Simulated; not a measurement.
# MoS2: relaxation of cell and atoms with PBE+D3(BJ)

Aim: the relaxation of cell and atoms of MoS2 with PBE+D3(BJ).

Program: an electronic-structure code. These are calculated values, not measurements. Logs are shortened: lines on timing, memory, paths and dates and some standing lists are left out, and cuts for length are marked.

**1. Starting point**

The cell holds a slab with vacuum, 12 atoms: a = 3.184 Å, b = 3.184 Å, c = 34.479 Å, α = 90.00°, β = 90.00°, γ = 120.00°.

**2. Relaxation of cell and atoms, PBE+D3(BJ)**

The input, input.yaml:

```yaml
crystal:
  lattice:
    - [3.1837189491, 0.0, 0.0]
    - [-1.5918594745, 2.7571814884, 0.0]
    - [0.0, 0.0, 34.47923848]
  atoms:
    - { symbol: Mo, position: [0.3333333333, 0.6666666667, 0.09355563] }
    - { symbol: Mo, position: [0.3333333333, 0.6666666667, 0.72090303] }
    - { symbol: Mo, position: [0.6666666667, 0.3333333333, 0.27909697] }
    - { symbol: Mo, position: [0.6666666667, 0.3333333333, 0.90644437] }
    - { symbol: S, position: [0.6666666667, 0.3333333333, 0.0485463] }
    - { symbol: S, position: [0.6666666667, 0.3333333333, 0.67591175] }
    - { symbol: S, position: [0.3333333333, 0.6666666667, 0.23408966] }
    - { symbol: S, position: [0.3333333333, 0.6666666667, 0.86143131] }
    - { symbol: S, position: [0.6666666667, 0.3333333333, 0.13856869] }
    - { symbol: S, position: [0.6666666667, 0.3333333333, 0.76591034] }
    - { symbol: S, position: [0.3333333333, 0.6666666667, 0.32408825] }
    - { symbol: S, position: [0.3333333333, 0.6666666667, 0.9514537] }
hamiltonian:
  xc: pbe
  pseudopotentials: { kind: paw }
  dispersion: d3bj
kpoints:
  mp_grid: { grid: [7, 7, 1] }
scf:
  occupations: { method: fermi_dirac, width: 0.05 }
output:
  forces: true
  stress: true
  eigenvalues: true
relax:
  f_tol: 0.01
  max_steps: 40
  cell: { stress_tol: 0.05 }
```

Potentials or basis: built-in PAW.

Run with:

```
> dft run input.yaml --threads 4 --pin off --max-ram 11264MiB --backend cpu --events-out ev --progress --plain --runs-dir out
```

Output:

```text
Warning: RAYON_NUM_THREADS=4 ignored (pool sized by the plan → 4); use --threads N
Engine: dft, x86_64-unknown-linux-gnu
Pseudopotentials: kind: paw
Pseudopotential: Mo, paw, valence charge 14, recommended cutoff 420 eV (normal), Mo.paw
Pseudopotential: S, paw, valence charge 6, recommended cutoff 420 eV (normal), S.paw
Functional definition: PBE
  parameter kappa = 0.804
  parameter beta = 0.06672455060314922
  exchange = pbe_x(kappa = kappa, mu = beta*pi^2/3)
  correlation = pbe_c(beta = beta)
Crystal: 12 atoms, lattice volume = 302.662 Å³
Basis set: ecut = 420 eV, 5935 PW (Γ), exchange–correlation on 48×48×480 points (8 copies of the dense FFT grid, shifted against one another)
Bands: 64, of which v1, the nominal top of the filled ones, is band 52 counted from 1 (51 counted from 0)
Symmetry: 12 space group operations
Space group: P-3m1 (ITA 164), of the structure as read, at distance tolerance 6.7e-5 Å
k-points: 8 of 49
Non-local potential: Mo, projectors of the file, l = 0: 3, l = 1: 2, l = 2: 2, l = 3: 1
Non-local potential: S, projectors of the file, l = 0: 2, l = 1: 2, l = 2: 2
PAW form: soft (Blöchl's): semilocal exchange-correlation on the pseudo side does not see the compensation charge
PAW one-centre angular grid: Mo, 590 points (default); XC on 64 Gauss nodes
PAW one-centre angular grid: S, 110 points (default); XC on 64 Gauss nodes
Initial density: superposition of atomic densities (neutral atoms: chi_scale 0, normalization atom), corrected by the library's trained network
Initial wavefunctions: pseudopotential atomic-orbital guess
Functional: x = pbe(κ = 0.804, μ = 0.2195149727645171), c = pbe(β = 0.06672455060314922)
[... 498 lines left out ...]
  atom   5  S      0.00000000     0.00000000    -0.00791989
  atom   6  S     -0.00000000     0.00000000     0.00231011
  atom   7  S      0.00000000    -0.00000000     0.00174745
  atom   8  S      0.00000000    -0.00000000    -0.00321453
  atom   9  S      0.00000000     0.00000000     0.00321453
  atom  10  S      0.00000000     0.00000000    -0.00174745
  atom  11  S      0.00000000    -0.00000000    -0.00231011
  atom  12  S     -0.00000000    -0.00000000     0.00791989
  max |Σ_I F_I| component: 3.47e-17 eV/Å
--- Stress (GPa, compression-positive) ---
        0.031933       0.000000       0.000000
        0.000000       0.031933       0.000000
        0.000000       0.000000       0.019150
  P = ⅓ Tr σ = 0.0277 GPa (0.277 kbar)
--- Band table (eV; the first three rows and the last of 8) ---
  k-point 0: bands = ["-50.0763", "-50.0763", "-50.0763", "-50.0763", "-24.2371", "-24.2370", "-24.2368", "-24.2368", "-23.9935", "-23.9935", "-23.9935", "-23.9935", "-23.9932", "-23.9932", "-23.9932", "-23.9932", "-3.6591", "-3.5192", "-3.5188", "-3.3142", "-2.4590", "-2.1512", "-2.1505", "-1.8992", "4.3947", "4.8935", "4.8945", "5.6038", "7.7661", "8.1455", "8.1455", "8.1538", "8.1538", "8.1540", "8.1540", "8.1628", "8.1628", "8.7989", "8.8004", "9.2531", "9.2531", "9.2835", "9.2835", "9.2837", "9.2837", "9.3142", "9.3142", "10.1913", "10.3717", "11.2112", "11.2119", "11.4783", "13.5579", "13.5579", "13.5614", "13.5614", "13.5616", "13.5616", "13.5935", "13.5935", "13.6983", "13.6983", "13.8231", "13.8231"]
  k-point 1: bands = ["-50.0682", "-50.0682", "-50.0682", "-50.0682", "-24.2212", "-24.2211", "-24.2210", "-24.2209", "-24.0735", "-24.0735", "-24.0732", "-24.0732", "-24.0116", "-24.0116", "-24.0114", "-24.0114", "-3.3485", "-3.2139", "-3.2135", "-3.0104", "-2.3063", "-2.0188", "-2.0182", "-1.7938", "4.7351", "5.1991", "5.2001", "5.9220", "7.2715", "7.5119", "7.5258", "7.5259", "7.5711", "8.0279", "8.0286", "8.3653", "8.4511", "8.4681", "8.4682", "8.4888", "8.8015", "8.8410", "8.8412", "8.8774", "9.3864", "9.5752", "9.5756", "10.2027", "10.4114", "10.7637", "10.7637", "10.8373", "13.1036", "13.2483", "13.2486", "13.3332", "13.3613", "13.4790", "13.4796", "13.5471", "13.5472", "13.5510", "13.5616", "13.6372"]
  k-point 2: bands = ["-50.0500", "-50.0500", "-50.0499", "-50.0499", "-24.2496", "-24.2496", "-24.2493", "-24.2493", "-24.1854", "-24.1854", "-24.1852", "-24.1852", "-24.0522", "-24.0522", "-24.0519", "-24.0519", "-2.5513", "-2.4408", "-2.4404", "-2.2538", "-1.9150", "-1.6898", "-1.6893", "-1.5389", "5.2095", "5.4830", "5.4837", "5.8893", "6.4154", "6.5194", "6.5199", "6.5769", "7.0273", "7.1542", "7.1565", "7.1573", "8.0454", "8.0897", "8.0899", "8.1391", "8.9435", "9.1424", "9.1767", "9.1773", "9.2006", "9.2008", "9.2539", "9.6261", "9.6845", "9.8602", "9.8604", "9.9128", "12.6551", "12.9537", "13.0322", "13.0326", "13.0625", "13.0629", "13.1973", "13.5529", "13.6876", "14.1708", "14.1712", "14.4705"]
  k-point 7: bands = ["-50.0294", "-50.0294", "-50.0293", "-50.0293", "-24.3297", "-24.3297", "-24.3294", "-24.3294", "-24.2139", "-24.2139", "-24.2136", "-24.2136", "-24.1450", "-24.1450", "-24.1448", "-24.1448", "-1.3715", "-1.3465", "-1.3465", "-1.2968", "-1.2730", "-1.2244", "-1.2242", "-1.2002", "5.2787", "5.3511", "5.3513", "5.4666", "5.5142", "5.6597", "5.6600", "5.7424", "6.8360", "6.8362", "6.8678", "7.0289", "7.1476", "7.1476", "7.1512", "7.1647", "7.5891", "7.7608", "7.8813", "7.8819", "8.6186", "8.7311", "8.7318", "9.0723", "10.4184", "10.5038", "10.5040", "10.6011", "12.6704", "12.7690", "12.7692", "12.8556", "13.2663", "13.6943", "13.6951", "13.9184", "14.1671", "14.1674", "14.2171", "14.3808"]
--- Relaxed structure (30 steps of the walk, 28 accepted, 1 SCFs on fresh bases) ---
  F+E_penalty+E_count = -27056.19791020 eV   max|allowed force component| = 7.920e-3 eV/Å   (the final SCF, on the basis selected at the relaxed cell)
  cell:  # Å, volume = 207.6079 Å³
    - [3.1490531637191763, -2.8553280682172472e-11, -3.160707044224691e-17]
    - [-1.5745265818348606, 2.727160037662841, 3.1607070442246845e-17]
    - [-3.423002271418411e-16, 1.9762712828814895e-16, 24.174262633720115]
  atoms:
    - { symbol: Mo, position: [0.3333333333333333, 0.6666666666666665, 0.1250839618109616] }
    - { symbol: Mo, position: [0.3333333333333333, 0.6666666666666666, 0.6249396320527804] }
    - { symbol: Mo, position: [0.6666666666666666, 0.3333333333333333, 0.3750603679472195] }
    - { symbol: Mo, position: [0.6666666666666667, 0.3333333333333333, 0.8749160381890382] }
    - { symbol: S, position: [0.6666666666666666, 0.3333333333333333, 0.06032290932928987] }
    - { symbol: S, position: [0.6666666666666666, 0.33333333333333326, 0.5601638015741597] }
    - { symbol: S, position: [0.3333333333333333, 0.6666666666666665, 0.310282909172825] }
    - { symbol: S, position: [0.3333333333333333, 0.6666666666666665, 0.8101486325097066] }
    - { symbol: S, position: [0.6666666666666666, 0.3333333333333333, 0.18985136749029324] }
    - { symbol: S, position: [0.6666666666666666, 0.33333333333333326, 0.689717090827175] }
    - { symbol: S, position: [0.33333333333333337, 0.6666666666666665, 0.4398361984258401] }
    - { symbol: S, position: [0.3333333333333333, 0.6666666666666665, 0.9396770906707099] }
```

Run time: 47 s. Hardware: 4 threads of Intel Xeon Platinum 8559C (Emerald Rapids), shared host; peak memory 0.9 GiB.

Results:

```
Free energy                            : -27056.1979 eV
Relaxed volume                         : 17.30 Å³/atom
Relaxed cell                           : a = 3.149 Å, b = 3.149 Å, c = 24.174 Å, α = 90.00°, β = 90.00°, γ = 120.00°
Space group after relaxing (to 0.05 Å) : P6_3/mmc (No. 194)
Energy gained by relaxing              : 35.1 meV/atom
Ionic steps                            : 29
Largest force after relaxing           : 0.008 eV/Å
Band gap on the k mesh                 : 0.90 eV, indirect (least direct gap 2.07 eV)
```

Forces in eV/Å, atoms in the order of the input:
```
Mo   0.000  0.000  0.002
Mo   0.000  0.000  0.001
Mo   0.000  0.000 -0.001
Mo   0.000  0.000 -0.002
S    0.000  0.000 -0.008
S    0.000  0.000  0.002
S    0.000  0.000  0.002
S    0.000  0.000 -0.003
S    0.000  0.000  0.003
S    0.000  0.000 -0.002
S    0.000  0.000 -0.002
S    0.000  0.000  0.008
```

Step by step:
| step | energy change (eV) | largest force (eV/Å) | volume (Å³) |
| --- | --- | --- | --- |
| 1 | 0.0000 | 0.1676 | 302.66 |
| 2 | -0.1033 | 0.0314 | 289.85 |
| 3 | -0.1274 | 0.1402 | 281.94 |
| 4 | -0.1304 | 0.0107 | 280.76 |
| 5 | -0.1305 | 0.0012 | 280.48 |
| 6 | -0.1311 | 0.0364 | 278.61 |
| 7 | -0.1318 | 0.0796 | 273.84 |
| 8 | -0.1331 | 0.0955 | 271.10 |
| 9 | -0.1358 | 0.0647 | 267.05 |
| 10 | -0.1387 | 0.0456 | 261.32 |
| 11 | -0.1414 | 0.0206 | 258.91 |
| 12 | -0.1453 | 0.0270 | 253.64 |
| 13 | -0.1489 | 0.0584 | 249.39 |
| 14 | -0.1540 | 0.0619 | 246.13 |
| 15 | -0.1601 | 0.0489 | 242.54 |
| 16 | -0.1677 | 0.0471 | 237.90 |
| 17 | -0.1770 | 0.0237 | 236.16 |
| 18 | -0.1882 | 0.0482 | 230.07 |
| 19 | -0.2030 | 0.0874 | 228.37 |
| 20 | -0.2253 | 0.0576 | 224.77 |
| 21 | -0.2497 | 0.0945 | 220.63 |
| 22 | -0.2812 | 0.0841 | 217.61 |
| 23 | -0.3179 | 0.1440 | 214.29 |
| 24 | -0.3626 | 0.1022 | 211.75 |
| 25 | -0.4038 | 0.0494 | 209.14 |
| 26 | -0.4250 | 0.0374 | 206.72 |
| 27 | -0.4264 | 0.0031 | 207.63 |
| 28 | -0.4264 | 0.0076 | 207.61 |
| 29 | -0.4215 | 0.0079 | 207.61 |

Final structure:
```
Mo S
1.0
     3.14905    0.00000    0.00000
    -1.57453    2.72716    0.00000
     0.00000    0.00000   24.17426
Mo S
4 8
Direct
  0.33333 0.66667 0.12508
  0.33333 0.66667 0.62494
  0.66667 0.33333 0.37506
  0.66667 0.33333 0.87492
  0.66667 0.33333 0.06032
  0.66667 0.33333 0.56016
  0.33333 0.66667 0.31028
  0.33333 0.66667 0.81015
  0.66667 0.33333 0.18985
  0.66667 0.33333 0.68972
  0.33333 0.66667 0.43984
  0.33333 0.66667 0.93968
```

Caveat: the volume moved by over 15 %; odd divisions of the mesh miss points on the zone boundary, where band edges often lie, so the gap on the mesh can be too wide; the plane-wave basis is chosen anew once the cell has moved, so the energies of steps on either side of that aren't comparable. Expect the measured gap to be larger: semilocal functionals such as PBE lack the derivative discontinuity.
